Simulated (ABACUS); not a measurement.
# ZrN (Fm-3m) in ABACUS: further runs

One crystal, ZrN, is run at these levels: LDA, PBE, PBEsol, AM05, BLYP; tasks: single point.

Everything below comes from runs of ABACUS 3.10.1. Logs are shortened: lines on timing, memory, paths and dates and some standing lists are left out, and cuts for length are marked.

## (1) Starting point

The structure is cubic, space group Fm-3m (No. 225). Conventional cell: a = 4.600 Å, b = 4.600 Å, c = 4.600 Å, α = 90.00°, β = 90.00°, γ = 90.00°. Zr (site symmetry m-3m) is surrounded by 6 N at 2.30 Å. Around N (site symmetry m-3m) lie 6 Zr at 2.30 Å.

## (2) Single point, LDA

run_abacus.py

```python
"""ABACUS run from a structure file: ASE reads it, the script writes STRU, KPT and INPUT."""
import re
import subprocess
from ase.io import read
from ase.units import Bohr

atoms = read("ZrN.xyz")
atoms = atoms[(-atoms.numbers).argsort(kind="stable")]  # ABACUS lists atoms element by element
pseudo = {'Zr': 'Zr_ONCV_PBE-1.2.upf', 'N': 'N_ONCV_PBE-1.2.upf'}
orbital = {'Zr': 'Zr_confined-atom_8au_3s2p2d1f.orb', 'N': 'N_confined-atom_6au_2s2p1d.orb'}
magmoms = None
kmesh = [7, 7, 7]
params = {
    'suffix': 'ZrN',
    'calculation': 'scf',
    'basis_type': 'lcao',
    'pseudo_dir': './',
    'orbital_dir': './',
    'symmetry': 1,
    'dft_functional': 'pz',
    'ecutwfc': 100,
    'pseudo_rcut': 7,
    'nspin': 1,
    'nbands': 19,
    'ks_solver': 'genelpa',
    'smearing_method': 'fd',
    'smearing_sigma': 0.00367493,
    'scf_thr': 1e-07,
    'scf_nmax': 100,
    'mixing_type': 'broyden',
    'mixing_beta': 0.7,
    'cal_force': 1,
    'cal_stress': 1,
    'out_mul': 1,
    'out_chg': 1,
}

symbols = atoms.get_chemical_symbols()
elements = list(dict.fromkeys(symbols))
lines = ["ATOMIC_SPECIES"] + [f"{e} {atoms.get_masses()[symbols.index(e)]:.4f} {pseudo[e]}" for e in elements]
if orbital:
    lines += ["", "NUMERICAL_ORBITAL"] + [orbital[e] for e in elements]
lines += ["", "LATTICE_CONSTANT", f"{1 / Bohr:.10f}", "", "LATTICE_VECTORS"]
lines += [" ".join(f"{x:.10f}" for x in v) for v in atoms.cell]
lines += ["", "ATOMIC_POSITIONS", "Direct"]
for e in elements:
    lines += ["", e, "0.0", str(symbols.count(e))]
    for i, p in enumerate(atoms.get_scaled_positions(wrap=False)):
        if symbols[i] == e:
            mag = "" if magmoms is None else " mag " + " ".join(str(x) for x in (magmoms[i] if isinstance(magmoms[i], list) else [magmoms[i]]))
            lines.append(" ".join(f"{x:.10f}" for x in p) + " 1 1 1" + mag)
open("STRU", "w").write("\n".join(lines) + "\n")
open("KPT", "w").write("K_POINTS\n0\nGamma\n%d %d %d 0 0 0\n" % tuple(kmesh))
open("INPUT", "w").write("INPUT_PARAMETERS\n" + "".join(f"{k:<20s}{v}\n" for k, v in params.items()))

done = subprocess.run(['mpirun', '-np', '4', 'abacus'])
if done.returncode:
    raise SystemExit(done.returncode)
log = open("OUT.ZrN/running_scf.log").read()
print("final energy (eV):", re.findall(r"FINAL_ETOT_IS (\S+)", log))
```

ZrN.xyz

```xyz
2
Lattice="0.0000000000 2.3000000000 2.3000000000 2.3000000000 0.0000000000 2.3000000000 2.3000000000 2.3000000000 0.0000000000" Properties=species:S:1:pos:R:3 pbc="T T T"
Zr     2.3000000000      2.3000000000      2.3000000000
N      0.0000000000      0.0000000000      0.0000000000
```

Potentials or basis: SG15 ONCV 1.2 PBE, DZP LCAO (the cutoffs set its grid).

Command:

```console
OMP_NUM_THREADS=1 python run_abacus.py > log
```

running log:

```text
ABACUS v3.10.1

               Atomic-orbital Based Ab-initio Computation at UStc

 ------------------------------------------------------------------------------------

 READING GENERAL INFORMATION
                           global_out_dir = OUT.ZrN/
                           global_in_card = INPUT
                               pseudo_dir = ./
                              orbital_dir = ./
                                    DSIZE = 4
                                    GSIZE = 1

 READING UNITCELL INFORMATION
                                    ntype = 2
                  lattice constant (Bohr) = 1.88973
              lattice constant (Angstrom) = 1

 READING ATOM TYPE 1
                               atom label = Zr
                      L=0, number of zeta = 3
                      L=1, number of zeta = 2
                      L=2, number of zeta = 2
                      L=3, number of zeta = 1
             number of atom for this type = 1

 READING ATOM TYPE 2
                               atom label = N
                      L=0, number of zeta = 2
                      L=1, number of zeta = 2
                      L=2, number of zeta = 1
             number of atom for this type = 1

                        TOTAL ATOM NUMBER = 2
DIRECT COORDINATES
    atom                   x                   y                   z     mag                  vx                  vy                  vz
taud_Zr1            0.5000000000        0.5000000000        0.5000000000  0.0000        0.0000000000        0.0000000000        0.0000000000
taud_N1            0.0000000000        0.0000000000        0.0000000000  0.0000        0.0000000000        0.0000000000        0.0000000000

                          Volume (Bohr^3) = 164.214
                             Volume (A^3) = 24.334

 Lattice vectors: (Cartesian coordinate: in unit of a_0)
                   +0                +2.3                +2.3
                 +2.3                  +0                +2.3
                 +2.3                +2.3                  +0
 Reciprocal vectors: (Cartesian coordinate: in unit of 2 pi/a_0)
            -0.217391           +0.217391           +0.217391
            +0.217391           -0.217391           +0.217391
            +0.217391           +0.217391           -0.217391
 The esolver type has been set to : ksdft_lcao

                PAO radial cut off (Bohr) = 7

 Read in pseudopotential file is Zr_ONCV_PBE-1.2.upf
                     pseudopotential type = NC
          exchange-correlation functional = PBE
                 nonlocal core correction = 0
                        valence electrons = 12
                                     lmax = 2
                           number of zeta = 0
[... 5 lines left out ...]
                           L of projector = 2
                           L of projector = 2
 XC functional updated to : pz
          exchange-correlation functional = PZ
                PAO radial cut off (Bohr) = 7

 Read in pseudopotential file is N_ONCV_PBE-1.2.upf
                     pseudopotential type = NC
          exchange-correlation functional = PBE
                 nonlocal core correction = 0
                        valence electrons = 5
                                     lmax = 1
                           number of zeta = 0
                     number of projectors = 4
                           L of projector = 0
                           L of projector = 0
                           L of projector = 1
                           L of projector = 1
 XC functional updated to : pz
          exchange-correlation functional = PZ
     initial pseudo atomic orbital number = 0

 SETUP THE ELECTRONS NUMBER
            electron number of element Zr = 12
      total electron number of element Zr = 12
             electron number of element N = 5
       total electron number of element N = 5
            AUTOSET number of electrons:  = 17
                           occupied bands = 9
                                   NLOCAL = 39
                                   NBANDS = 19
                                   NBANDS = 19
                                   NLOCAL = 39

%%%%%%%%%%%%%%%%%%%%%%%%%%%%%%%%%%%%%%%%%%%%%%%%%%%%%%%%%%%%%%%%%%%%%%%%%%%%%%%%%%%%%%%%%%%%%%%%%%%%%%%%%%
 Warning: the number of valence electrons in pseudopotential > 4 for Zr: [Kr] 4d2 5s2
 Pseudopotentials with additional electrons can yield (more) accurate outcomes, but may be less efficient.
 If you're confident that your chosen pseudopotential is appropriate, you can safely ignore this warning.
%%%%%%%%%%%%%%%%%%%%%%%%%%%%%%%%%%%%%%%%%%%%%%%%%%%%%%%%%%%%%%%%%%%%%%%%%%%%%%%%%%%%%%%%%%%%%%%%%%%%%%%%%%

 SETUP THE PLANE WAVE BASIS
 energy cutoff for charge/potential (unit:Ry) = 400
[... 63 lines left out ...]
(for reciprocal lattice: )
                             BRAVAIS TYPE = 2
                     BRAVAIS LATTICE NAME = 02. Cubic I (body-centered)
                                    ibrav = 2
                       right hand lattice = 1
(for k-lattice: )
                             BRAVAIS TYPE = 2
                     BRAVAIS LATTICE NAME = 02. Cubic I (body-centered)
                                    ibrav = 2
                       right hand lattice = 1
                        ROTATION MATRICES = 48
                               nkstot_ibz = 20
K-POINTS REDUCTION ACCORDING TO SYMMETRY
     IBZ    DIRECT_X    DIRECT_Y    DIRECT_Z  WEIGHT  ibz2bz
       1  0.00000000  0.00000000  0.00000000  0.0029       0
       2  0.14285714  0.14285714  0.14285714  0.0233       1
       3  0.28571429  0.28571429  0.28571429  0.0233       2
       4  0.42857143  0.42857143  0.42857143  0.0233       3
       5  0.14285714  0.14285714  0.00000000  0.0175       8
       6  0.28571429  0.14285714  0.28571429  0.0700       9
[... 12 lines left out ...]
      19 -0.42857143  0.42857143  0.14285714  0.0700      74
      20 -0.28571429  0.42857143  0.28571429  0.0700      75

                               nkstot now = 20
[... K-POINTS DIRECT COORDINATES: 20 rows ...]

           k-point number in this process = 20
       minimum distributed K point number = 20
[... stars of the k points ...]

[... K-POINTS CARTESIAN COORDINATES: 20 rows ...]

[... K-POINTS DIRECT COORDINATES: 20 rows ...]

 SETUP PLANE WAVES FOR WAVE FUNCTIONS
     energy cutoff for wavefunc (unit:Ry) = 100
              fft grid for wave functions = [ 40, 40, 40 ]
                    number of plane waves = 3719
                         number of sticks = 313

 PARALLEL PW FOR WAVE FUNCTIONS
     PROC   COLUMNS(POT)             PW
        1             78            929
        2             78            929
        3             78            930
        4             79            931
 --------------- sum -------------------
        4            313           3719

 SET NONLOCAL PSEUDOPOTENTIAL PROJECTORS
 SET NONLOCAL PSEUDOPOTENTIAL PROJECTORS
 max number of nonlocal projetors among all species is 6

 -------------------------------------------
 SELF-CONSISTENT
 -------------------------------------------

 SETUP SEARCHING RADIUS FOR PROGRAM TO SEARCH ADJACENT ATOMS
                  longest orb rcut (Bohr) = 8
   longest nonlocal projector rcut (Bohr) = 2.54
                     search radius (Bohr) = 21.1
              searching radius is (Bohr)) = 21.1
         searching radius unit is (Bohr)) = 1.89
                         PeriodicBoundary = 1
                        Radius(unit:lat0) = 11.2
                                   glayer = [ 6, 6, 6 ]
                             glayer_minus = [ 5, 5, 5 ]

Find the coordinate range of the input atom(unit:lat0).
                                  min_tau = [ -23, -23, -23 ]
                                  max_tau = [ 25.3, 25.3, 25.3 ]
                                BoxNumber = [ 11, 11, 11 ]

 SETUP EXTENDED REAL SPACE GRID FOR GRID INTEGRATION
                          real space grid = [ 40, 40, 40 ]
                 big cell numbers in grid = [ 8, 8, 8 ]
             meshcell numbers in big cell = [ 5, 5, 5 ]
                        extended fft grid = [ 13, 13, 13 ]
                dimension of extened grid = [ 35, 35, 35 ]
                            UnitCellTotal = 125
              Atom number in sub-FFT-grid = 2
    Local orbitals number in sub-FFT-grid = 39
                                ParaV.nnr = 35548
                                 init_chg = atomic

 LCAO ALGORITHM --------------- ION=   1  ELEC=   1--------------------------------

 Density error is 0.13197331552
----------------------------------------------------------
     Energy           Rydberg                 eV
----------------------------------------------------------
 E_KohnSham     -114.5969576674      -1559.1715977417
 E_Harris       -115.2825965021      -1568.5001926631
 E_Fermi        1.3061726844         17.7713910792
----------------------------------------------------------
[... 80 lines left out ...]
 Density error is 9.64471353649e-08
----------------------------------------------------------
     Energy           Rydberg                 eV
----------------------------------------------------------
 E_KohnSham     -114.8635595347      -1562.7989022342
 E_KS(sigma->0) -114.8633554491      -1562.7961255074
 E_Harris       -114.8635585833      -1562.7988892903
 E_band         -2.2411870124        -30.4929136529
 E_one_elec     -7.5059551934        -102.1237595624
 E_Hartree      13.6436164270        185.6309247336
 E_xc           -16.8208166359       -228.8589512620
 E_Ewald        -104.1799959612      -1417.4415626898
 E_entropy(-TS) -0.0004081712        -0.0055534536
 E_descf        0.0000000000         0.0000000000
 E_exx          0.0000000000         0.0000000000
 E_Fermi        1.2829690428         17.4556893392
----------------------------------------------------------

 charge density convergence is achieved
 final etot is -1562.7989022 eV
 EFERMI = 17.455689339 eV

 STATE ENERGY(eV) AND OCCUPATIONS    NSPIN == 1
 1/20 kpoint (Cartesian) = 0.0000 0.0000 0.0000 (682 pws)
       1       -32.1067     0.00583090
       2       -9.69485     0.00583090
       3       -9.69485     0.00583090
       4       -9.69485     0.00583090
       5        1.09313     0.00583090
       6        14.6973     0.00583090
[... 104 lines left out ...]
       6        11.3627       0.139942
[... 11 lines left out ...]
      18        37.0532        0.00000
      19        39.8229        0.00000

[... levels at 14 further k points ...]

 correction force for each atom along direction 1 is 2.28540e-14
 correction force for each atom along direction 2 is 7.97133e-15
 correction force for each atom along direction 3 is 5.59736e-15
------------------------------------------------------------------------------------------
 TOTAL-FORCE (eV/Angstrom)
------------------------------------------------------------------------------------------
                       Zr1         0.0000000000         0.0000000000         0.0000000000
                        N1         0.0000000000         0.0000000000         0.0000000000
------------------------------------------------------------------------------------------

----------------------------------------------------------------
 TOTAL-STRESS (KBAR)
----------------------------------------------------------------
       -93.8269373840         0.0000000000         0.0000000000
         0.0000000000       -93.8269373840         0.0000000000
        -0.0000000000        -0.0000000000       -93.8269373840
----------------------------------------------------------------
 TOTAL-PRESSURE: -93.826937 KBAR

 --------------------------------------------
 !FINAL_ETOT_IS -1562.7989022341721466 eV
 --------------------------------------------
```

Wall time 12 s (4 MPI ranks of Intel Xeon Platinum 8488C (Sapphire Rapids), shared host); peak memory 0.44 GiB.

What came out:

| Quantity | Value |
| --- | --- |
| Free energy | -1562.7989 eV |
| Pressure | -9.4 GPa |
| Band gap on the k mesh | none (metal or under the smearing width) |
| Mulliken charges | Zr +0.61; N -0.61 e |

Caveat: the atomic orbitals were generated for these runs and aren't a published set; Mulliken charges move with the basis; the potentials were made for another functional, which shifts forces and pressure; the basis of atomic orbitals isn't converged, which shifts pressures, moduli and gaps.

## (3) Single point, PBE

Changes to run_abacus.py since step 2:

```diff
@@ -19,3 +19,3 @@
     'symmetry': 1,
-    'dft_functional': 'pz',
+    'dft_functional': 'pbe',
     'ecutwfc': 100,
```

ZrN.xyz is that of step 2.

Potentials or basis: SG15 ONCV 1.2 PBE, DZP LCAO (the cutoffs set its grid).

Command:

```console
OMP_NUM_THREADS=1 python run_abacus.py > log
```

running log:

```text
ABACUS v3.10.1

               Atomic-orbital Based Ab-initio Computation at UStc

 ------------------------------------------------------------------------------------

 READING GENERAL INFORMATION
                           global_out_dir = OUT.ZrN/
                           global_in_card = INPUT
                               pseudo_dir = ./
                              orbital_dir = ./
                                    DSIZE = 4
                                    GSIZE = 1

 READING UNITCELL INFORMATION
                                    ntype = 2
                  lattice constant (Bohr) = 1.88973
              lattice constant (Angstrom) = 1

 READING ATOM TYPE 1
                               atom label = Zr
                      L=0, number of zeta = 3
                      L=1, number of zeta = 2
                      L=2, number of zeta = 2
                      L=3, number of zeta = 1
             number of atom for this type = 1

 READING ATOM TYPE 2
                               atom label = N
                      L=0, number of zeta = 2
                      L=1, number of zeta = 2
                      L=2, number of zeta = 1
             number of atom for this type = 1

                        TOTAL ATOM NUMBER = 2
[... 335 lines left out ...]
 E_KohnSham     -115.0334464692      -1565.1103325585
 E_KS(sigma->0) -115.0332317325      -1565.1074109171
 E_Harris       -115.0334464183      -1565.1103318666
 E_band         -2.1720889035        -29.5527856498
 E_one_elec     -7.6476334483        -104.0513911127
 E_Hartree      13.8375019504        188.2688726119
 E_xc           -17.0428895368       -231.8804080852
 E_Ewald        -104.1799959612      -1417.4415626898
 E_entropy(-TS) -0.0004294732        -0.0058432829
 E_descf        0.0000000000         0.0000000000
 E_exx          0.0000000000         0.0000000000
 E_Fermi        1.2981111639         17.6617084659
----------------------------------------------------------

 charge density convergence is achieved
 final etot is -1565.1103326 eV
 EFERMI = 17.661708466 eV

 STATE ENERGY(eV) AND OCCUPATIONS    NSPIN == 1
 1/20 kpoint (Cartesian) = 0.0000 0.0000 0.0000 (682 pws)
       1       -32.1813     0.00583090
       2       -9.80737     0.00583090
       3       -9.80737     0.00583090
       4       -9.80737     0.00583090
       5        1.28100     0.00583090
       6        14.8452     0.00583090
[... 104 lines left out ...]
       6        11.5769       0.139942
[... 11 lines left out ...]
      18        37.3340        0.00000
      19        40.0170        0.00000

[... levels at 14 further k points ...]

 correction force for each atom along direction 1 is -3.34316e-14
 correction force for each atom along direction 2 is -3.90881e-15
 correction force for each atom along direction 3 is 1.44312e-14
------------------------------------------------------------------------------------------
 TOTAL-FORCE (eV/Angstrom)
------------------------------------------------------------------------------------------
                       Zr1         0.0000000000         0.0000000000         0.0000000000
                        N1         0.0000000000         0.0000000000         0.0000000000
------------------------------------------------------------------------------------------

----------------------------------------------------------------
 TOTAL-STRESS (KBAR)
----------------------------------------------------------------
        -5.0959959921         0.0000000000         0.0000000000
        -0.0000000000        -5.0959959921        -0.0000000000
         0.0000000000         0.0000000000        -5.0959959921
----------------------------------------------------------------
 TOTAL-PRESSURE: -5.095996 KBAR

 --------------------------------------------
 !FINAL_ETOT_IS -1565.1103325585424955 eV
 --------------------------------------------
```

INPUT:

```text
INPUT_PARAMETERS
suffix              ZrN
calculation         scf
basis_type          lcao
pseudo_dir          ./
orbital_dir         ./
symmetry            1
dft_functional      pbe
ecutwfc             100
pseudo_rcut         7
nspin               1
nbands              19
ks_solver           genelpa
smearing_method     fd
smearing_sigma      0.00367493
scf_thr             1e-07
scf_nmax            100
mixing_type         broyden
mixing_beta         0.7
cal_force           1
cal_stress          1
out_mul             1
out_chg             1
```

It took 12 s on 4 MPI ranks of Intel Xeon Platinum 8488C (Sapphire Rapids), shared host; peak memory 0.44 GiB.

What came out:

```
Free energy            : -1565.1103 eV
Pressure               : -0.5 GPa
Band gap on the k mesh : none (metal or under the smearing width)
Mulliken charges       : Zr +0.74; N -0.74 e
```

Caveat: the atomic orbitals were generated for these runs and aren't a published set; Mulliken charges move with the basis; the basis of atomic orbitals isn't converged, which shifts pressures, moduli and gaps.

## (4) Single point, PBEsol

Changes to run_abacus.py since step 3:

```diff
@@ -19,3 +19,3 @@
     'symmetry': 1,
-    'dft_functional': 'pbe',
+    'dft_functional': 'pbesol',
     'ecutwfc': 100,
```

ZrN.xyz is that of step 3.

Command:

```console
OMP_NUM_THREADS=1 python run_abacus.py > log
```

Wall time 12 s (4 MPI ranks of Intel Xeon Platinum 8488C (Sapphire Rapids), shared host); peak memory 0.44 GiB.

The run converged. Its results:

```
Free energy            : -1563.0186 eV
Pressure               : -6.5 GPa
Band gap on the k mesh : none (metal or under the smearing width)
Mulliken charges       : Zr +0.65; N -0.65 e
```

Levels at points of the mesh, in eV from the Fermi level:
```csv
k point,band 7,band 8,band 9,band 10,band 11,band 12
"(0.00, 0.00, 0.00)",-2.79,-2.79,-0.58,-0.58,-0.58,1.40
```

Caveat: the atomic orbitals were generated for these runs and aren't a published set; Mulliken charges move with the basis; the potentials were made for another functional, which shifts forces and pressure; the basis of atomic orbitals isn't converged, which shifts pressures, moduli and gaps.

(Continued in part 2 of 2.)
